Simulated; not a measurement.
# Relaxation: Sr2IN

input.yaml:

```yaml
crystal:
  lattice:
    - [4.00669, 0.0, 0.0]
    - [-2.003345, 3.4699, 0.0]
    - [0.0, -2.313263, 7.688435]
  atoms:
    - { symbol: I, position: [0.0, 0.0, 0.0] }
    - { symbol: Sr, position: [0.22397, 0.44794, 0.67191] }
    - { symbol: Sr, position: [0.77603, 0.55206, 0.32809] }
    - { symbol: "N", position: [0.5, 0.0, 0.5] }
  symmetry: { tolerance: 0.0003 }
kpoints:
  mp_grid: { grid: [5, 5, 5], shift: [0, 0, 0] }
magnetization:
  spin_polarized: false
scf:
  occupations: { method: fermi_dirac }
  eigensolver: { kind: davidson }
hamiltonian:
  pseudopotentials: { kind: paw }
  xc: pbe
basis:
  ecutwfc: 420
  precision: f64
output:
  forces: true
  stress: true
  eigenvalues: true
relax:
  max_steps: 40
  cell: {}
accuracy: high
```

Launch command:

```bash
dft run input.yaml --threads 1 --pin off --max-ram 2560MiB --backend cpu --events-out ev --progress --plain --runs-dir out
```

Origin of the cell: a database entry, scaled a little.

The smearing width isn't typed, so it takes its default of 0.1 eV.

Output (shortened):

```
Warning: crystal.lattice misses the space group found at crystal.symmetry.tolerance 3.0e-4 in a digit that the deck types, which is why this is a warning: making the lattice exact moves one o […]
Pseudopotentials: kind: paw
Pseudopotential: I, paw, valence charge 17, recommended cutoff 420 eV (normal), I.paw
Pseudopotential: Sr, paw, valence charge 10, recommended cutoff 420 eV (normal), Sr.paw
Pseudopotential: N, paw, valence charge 5, recommended cutoff 420 eV (normal), N.paw
Functional definition: PBE
  exchange = pbe_x(kappa = kappa, mu = beta*pi^2/3)
  correlation = pbe_c(beta = beta)
Crystal: 4 atoms, lattice volume = 106.891 Å³
Basis set: ecut = 420 eV, 2077 PW (Γ), exchange–correlation on 64×64×128 points (8 copies of the dense FFT grid, shifted against one another)
Bands: 26, of which v1, the nominal top of the filled ones, is band 21 counted from 1 (20 counted from 0)
Symmetry: 12 space group operations
[… 8 lines left out …]
Initial density: superposition of atomic densities (neutral atoms: chi_scale 0, normalization atom), corrected by the library's trained network
Functional: x = pbe(κ = 0.804, μ = 0.219515), c = pbe(β = 0.066725)
SCF iter   1: F=—  HF=-14989.688329 eV  Δρ=8.57e-4  dr2=9.21e-4
SCF iter   2: F=—  HF=-14989.690229 eV  Δρ=5.54e-4  dr2=2.65e-4  defer=1
SCF iter   3: F=—  HF=-14989.690384 eV  Δρ=2.62e-4  dr2=1.01e-4  defer=1
SCF iter   4: F=—  HF=-14989.690478 eV  Δρ=6.88e-5  dr2=3.30e-6
SCF iter   5: F=—  HF=-14989.690479 eV  Δρ=3.28e-5  dr2=6.62e-7
SCF iter   6: F=-14989.690480 eV  HF=-14989.690480 eV  Δρ=5.07e-6  dr2=2.67e-8
relax step   1: F+E_penalty+E_count = -14989.690480 eV  Δ(F+E_penalty+E_count) = +0.000e0 eV  max|allowed force component| = 1.224e-1 eV/Å  Δτ_max = 0.0000 Å  P = +1.055 GPa  Ω = 106.891 Å³ […]
relax step   2: F+E_penalty+E_count = -14989.697468 eV  Δ(F+E_penalty+E_count) = -6.987e-3 eV  max|allowed force component| = 1.689e-1 eV/Å  Δτ_max = 0.0348 Å  P = -0.068 GPa  Ω = 110.212 Å³ […]
relax step   3: F+E_penalty+E_count = -14989.673298 eV  Δ(F+E_penalty+E_count) = +2.417e-2 eV  max|allowed force component| = 4.325e-1 eV/Å  Δτ_max = 0.0463 Å  P = -1.338 GPa  Ω = 112.493 Å³ […]
relax step   4: F+E_penalty+E_count = -14989.701383 eV  Δ(F+E_penalty+E_count) = -3.915e-3 eV  max|allowed force component| = 1.574e-3 eV/Å  Δτ_max = 0.0149 Å  P = -0.057 GPa  Ω = 109.847 Å³ […]
relax step   5: F+E_penalty+E_count = -14989.701569 eV  Δ(F+E_penalty+E_count) = -1.858e-4 eV  max|allowed force component| = 4.354e-3 eV/Å  Δτ_max = 0.0004 Å  P = -0.009 GPa  Ω = 109.724 Å³ […]
relax step   6: F+E_penalty+E_count = -14989.703397 eV  Δ(F+E_penalty+E_count) = -1.829e-3 eV  max|allowed force component| = 4.507e-3 eV/Å  Δτ_max = 0.0000 Å  P = +0.013 GPa  Ω = 109.724 Å³  stress off target by 4.70e-2 GPa […]
SCF 6 converged in 7 iterations: F = -14989.703397 eV  dr2 = 3.42e-11
basis re-selected at this cell: Δ(F+E_penalty+E_count) = -1.829e-3 eV, ΔP = +0.023 GPa vs the last step (what re-selecting the basis moved, of the pressure what is left beyond the Pulay corre […]
SCF converged after 7 iterations
Free energy (F): -14989.703397 eV
Harris-Foulkes:  -14989.703397 eV  (|F-HF|=9.09e-12)
Internal energy: -14989.703348 eV  (E = F + TS)
E sigma→0 (E₀):  -14989.703372 eV
Entropy (-TS):   -0.000050 eV (-0.012 meV/atom)
Fermi energy:    8.823789 eV
--- Per-component energies (eV) ---
  E_band       = -522.014973
  E_kinetic    = 807.984501
  E_local      = -3348.036766  (includes V_loc(G=0)·N_el)
  E_nonlocal   = 359.131083
  E_hartree    = 1353.377705
  E_xc         = -536.048513
  E_vxc        = -530.754713  (∫ρ·V_xc dr)
  E_paw        = -10332.636684  (= ΣΔE_a)
  E_vpaw       = -517.094535  (= ΣTr[D̂ρ^β])
  E_aug_tail   = 0.000083  (compensation charges beyond the density's cutoff)
  E_ewald      = -3293.474757
  E_smearing   = -0.000050  (= −TS)
  Σ components = -14989.703397   (vs F -14989.703397, Δ=0.00e0)
--- Forces (eV/Å), atoms counted from 1 ---
  atom   1  I      0.000000     0.000000     0.000000
  atom   2  Sr     0.000000    -0.000000    -0.004507
  atom   3  Sr    -0.000000     0.000000     0.004507
  atom   4  N     -0.000000     0.000000     0.000000
  max |Σ_I F_I| component: 8.67e-19 eV/Å
--- Stress (GPa, compression-positive) ---
       -0.003339       0.000000      -0.000000
       -0.000000      -0.003339       0.000000
        0.000000       0.000000       0.046966
  P = ⅓ Tr σ = 0.0134 GPa (0.134 kbar)
--- Relaxed structure (5 steps of the walk, 4 accepted, 1 SCFs on fresh bases) ---
  F+E_penalty+E_count = -14989.703397 eV   max|allowed force component| = 4.507e-3 eV/Å   (the final SCF, on the basis selected at the relaxed cell)
  cell:  # Å, volume = 109.7245 Å³
    - [4.027929, 0.0, 0.0]
    - [-2.013965, 3.488289, -8.317e-7]
    - [0.0, -2.325524, 7.809249]
  atoms:
    - { symbol: I, position: [0.0, 0.0, 0.0] }
    - { symbol: Sr, position: [0.223125, 0.446250, 0.669375] }
    - { symbol: Sr, position: [0.776875, 0.553750, 0.330625] }
    - { symbol: N, position: [0.5, 0.0, 0.5] }
```

Caveats: no spin-orbit coupling, though heavy elements are present; the relaxation held the start's symmetry, so the end may be a saddle point.

Time: 9.9 s on 1 thread of AMD EPYC 9R45 96-Core Processor (Zen 5), on a shared host, peak memory 0.46 GiB, from the program's own first density.
